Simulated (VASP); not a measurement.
Crystal: Mg3Sb2.

```xyz
5
Lattice="4.5820 0.0000 0.0000 -2.2910 3.9681 0.0000 0.0000 0.0000 7.2440" Properties=species:S:1:pos:R:3 pbc="T T T"
Sb    2.2910    1.3227    5.5417
Sb    0.0000    2.6454    1.7023
Mg    0.0000    0.0000    0.0000
Mg    2.2910    1.3227    2.6803
Mg    0.0000    2.6454    4.5637
```

```yaml
Program: VASP 6.6.1
Task: relaxation of cell and atoms
Functional: RPBE
Dispersion: D3
Potentials_or_basis: VASP PAW PBE potentials, release 64 (Sb, Mg)
Cutoff: 600 eV
k_mesh: 7 × 7 × 4
Occupations: fermi-dirac, width 0.05 eV
Spin: no spin polarisation
```

At the start: pressure 0.4 GPa; volume 26.34 Å³/atom.

Problem. Where does the relaxation end?

Solution. Over 11 steps the energy falls by 9.0 meV/atom and the volume is 26.36 Å³/atom (+0.1 %); space group P-3m1 (No. 164, to 0.05 Å).

The path:
| step | energy change (eV) | largest force (eV/Å) | pressure (GPa) | volume (Å³) |
| --- | --- | --- | --- | --- |
| 1 | 0.0000 | 0.5039 | 0.41 | 131.71 |
| 2 | -0.0266 | 0.2759 | -0.19 | 133.00 |
| 3 | -0.0332 | 0.1036 | -0.65 | 134.14 |
| 4 | -0.0422 | 0.0401 | -0.09 | 132.17 |
| 5 | -0.0429 | 0.0150 | 0.14 | 131.44 |
| 6 | -0.0445 | 0.0184 | 0.03 | 131.67 |
| 7 | -0.0447 | 0.0221 | -0.02 | 131.79 |
| 8 | -0.0447 | 0.0219 | -0.01 | 131.78 |
| 9 | -0.0448 | 0.0171 | 0.01 | 131.74 |
| 10 | -0.0449 | 0.0056 | 0.05 | 131.64 |
| 11 | -0.0449 | 0.0017 | 0.00 | 131.81 |

Final structure:
```cif
data_structure
_symmetry_space_group_name_H-M 'P 1'
_symmetry_Int_Tables_number 1
_cell_length_a 4.5900
_cell_length_b 4.5900
_cell_length_c 7.2243
_cell_angle_alpha 90.000
_cell_angle_beta 90.000
_cell_angle_gamma 120.000
_cell_volume 131.81
loop_
_atom_site_label
_atom_site_type_symbol
_atom_site_fract_x
_atom_site_fract_y
_atom_site_fract_z
_atom_site_occupancy
Sb1 Sb 0.66667 0.33333 0.77438 1
Sb2 Sb 0.33333 0.66667 0.22562 1
Mg1 Mg 0.00000 0.00000 0.00000 1
Mg2 Mg 0.66667 0.33333 0.36331 1
Mg3 Mg 0.33333 0.66667 0.63669 1
```

Caveat: the PAW data sets were made with another functional, which shifts forces and pressure a little.

Run time: the RPBE+D3 cell relaxation behind this (5 atoms in its input) took 3.3 min on one MPI rank of Intel Xeon Platinum 8559C (Emerald Rapids). Command: `mpirun -np 1 vasp_std > vasp.out`. The host was shared with other jobs.
